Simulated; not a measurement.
Level of theory: DFT PBE, scalar-relativistic, plane waves, PAW. All cells share a 420 eV cutoff and Γ-centred k meshes spaced at most about 0.3 Å⁻¹ (about 0.25 or finer for metals, 2π included). No spin polarisation in the final relaxations.

These are static total energies at zero pressure. Lower structures may exist.

Question: Order these relaxed structures of Al3Pt2 by energy, lowest first, with the energy over the lowest of them.
A.

```
CELL_PARAMETERS angstrom
3.96063 0.00000 0.00000
-1.98032 3.43001 0.00000
0.00000 0.00000 7.91349
ATOMIC_POSITIONS crystal
Al 0.66667 0.33333 0.66564
Al 0.66667 0.33333 0.33436
Al 0.66667 0.33333 0.00000
Pt 0.33333 0.66667 0.50000
Pt 0.00000 0.00000 0.00000
```

B.

```
CELL_PARAMETERS angstrom
4.04282 0.00000 0.00000
0.00000 4.04282 0.00000
0.00000 0.00000 5.41483
ATOMIC_POSITIONS crystal
Al 0.50000 0.00000 0.50000
Al 0.00000 0.50000 0.50000
Al 0.50000 0.50000 0.00000
Pt 0.00000 0.00000 0.23482
Pt 0.00000 0.00000 0.76518
```

C.

```
CELL_PARAMETERS angstrom
4.24210 0.00000 0.00000
-2.12105 3.67377 0.00000
0.00000 0.00000 5.23107
ATOMIC_POSITIONS crystal
Al 0.00000 0.00000 0.00000
Al 0.33333 0.66667 0.64691
Al 0.66667 0.33333 0.35309
Pt 0.33333 0.66667 0.16681
Pt 0.66667 0.33333 0.83319
```

Answer: C (0 meV/atom), B (526 meV/atom), A (926 meV/atom). Forms: C P-3m1; B P4/mmm; A P-6m2. Counting all near atoms (those within 1.25 times the shortest distance at each site; a plus sign parts nearer from farther groups; a slash parts the counts of unlike sites): C has Al 11/6+6, Pt 8+3; B has Al 4+4/16, Pt 5+1; A has Al 3+2/5, Pt 3/6.

These runs have no spin–orbit coupling, which can matter for Pt. The P-3m1 cell at 16.3 Å³/atom was relaxed from a Materials Project cell. Cells relaxed within their symmetry can be saddle points. Some structure types and database cells were kept out of the candidates from the start, so a known form may be missing.

Time and hardware: 3 of the runs behind this (PBE cell relaxation; inputs of 5 atoms) took 43 to 72 s of wall time each, on one thread of Arm Neoverse V2. Launch command: `dft run input.yaml --threads 1 --pin off --max-ram 2560MiB --backend cpu --events-out ev --progress --plain --runs-dir out`. The hosts were shared with other jobs. The program was a development build.
